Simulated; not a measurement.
An input and the part of its output that reports the observables at the nuclei.

The start is an entry of the Crystallography Open Database (COD).

```yaml
crystal:
  lattice:
    - [4.90855, 0.0, 0.0]
    - [0.0, 5.14641, 0.0]
    - [0.0, 0.0, 8.488]
  atoms:
    - { symbol: Zn, position: [0.071, 0.65, 0.6239] }
    - { symbol: Zn, position: [0.429, 0.35, 0.1239] }
    - { symbol: Zn, position: [0.571, 0.85, 0.3761] }
    - { symbol: Zn, position: [0.929, 0.15, 0.8761] }
    - { symbol: H, position: [0.4734, 0.3593, 0.842] }
    - { symbol: H, position: [0.0266, 0.6407, 0.342] }
    - { symbol: H, position: [0.9734, 0.1407, 0.158] }
    - { symbol: H, position: [0.5266, 0.8593, 0.658] }
    - { symbol: H, position: [0.2587, 0.8162, 0.1506] }
    - { symbol: H, position: [0.2413, 0.1838, 0.6506] }
    - { symbol: H, position: [0.7587, 0.6838, 0.8494] }
    - { symbol: H, position: [0.7413, 0.3162, 0.3494] }
    - { symbol: O, position: [0.1166, 0.1278, 0.0792] }
    - { symbol: O, position: [0.3834, 0.8722, 0.5792] }
    - { symbol: O, position: [0.6166, 0.3722, 0.9208] }
    - { symbol: O, position: [0.8834, 0.6278, 0.4208] }
    - { symbol: O, position: [0.166, 0.3178, 0.7197] }
    - { symbol: O, position: [0.334, 0.6822, 0.2197] }
    - { symbol: O, position: [0.666, 0.1822, 0.2803] }
    - { symbol: O, position: [0.834, 0.8178, 0.7803] }
kpoints:
  mp_grid: { grid: [5, 4, 3] }
scf:
  occupations: { method: fermi_dirac, width: 0.02 }
hamiltonian:
  xc: pbe
  pseudopotentials: { kind: paw }
output:
  forces: true
  stress: true
  populations: true
  efg:
    quadrupole_moments_barn: { Zn: 0.122, H: 0.00285783, O: -0.02558 }
    contact_densities: true
relax:
  f_tol: 0.02
  max_steps: 60
```

```sh
dft run input.yaml --threads 1 --pin off --max-ram 3072MiB --backend cpu --events-out ev --progress --plain --runs-dir out
```

The run relaxes the ions first, and the block belongs to the relaxed positions.

Of the output, the block on the nuclei alone is shown; the set-up, the SCF iterations, energies, forces and stress are cut. One atom of each set with nearly equal values is shown.

```
--- PAW observables at the nuclei: V_zz in 10²¹ V/m², potentials from the cell's mean, atoms counted from 1 ---
  atom   1  Zn V_zz =    -1.523543   η = 0.3818   by run symmetry: allowed   C_q = -4.4944 MHz
            electrostatic potential = -3939.154041 V   contact ρ = 166589.107765 e/Å³
  atom   5  H  V_zz =    +2.937869   η = 0.0485   by run symmetry: allowed   C_q = +0.2030 MHz
            electrostatic potential = -36.305450 V   contact ρ = 2.810841 e/Å³
  atom   9  H  V_zz =    +3.007323   η = 0.0449   by run symmetry: allowed   C_q = +0.2078 MHz
            electrostatic potential = -36.250793 V   contact ρ = 2.805200 e/Å³
  atom  13  O  V_zz =    +7.432866   η = 0.9032   by run symmetry: allowed   C_q = -4.5974 MHz
            electrostatic potential = -618.011356 V   contact ρ = 2155.650622 e/Å³
  atom  17  O  V_zz =    +8.007337   η = 0.9106   by run symmetry: allowed   C_q = -4.9527 MHz
            electrostatic potential = -617.961865 V   contact ρ = 2155.354531 e/Å³
```

The relaxation (6 steps) took 5.9 min of wall time (5.9 min of CPU time) and 0.72 GiB at its peak, on 1 thread of AMD EPYC 7571 (x86_64; 44 cores open to the job, memory cap 3.0 GiB, no GPU), a shared host with a load of 0.9 a core.
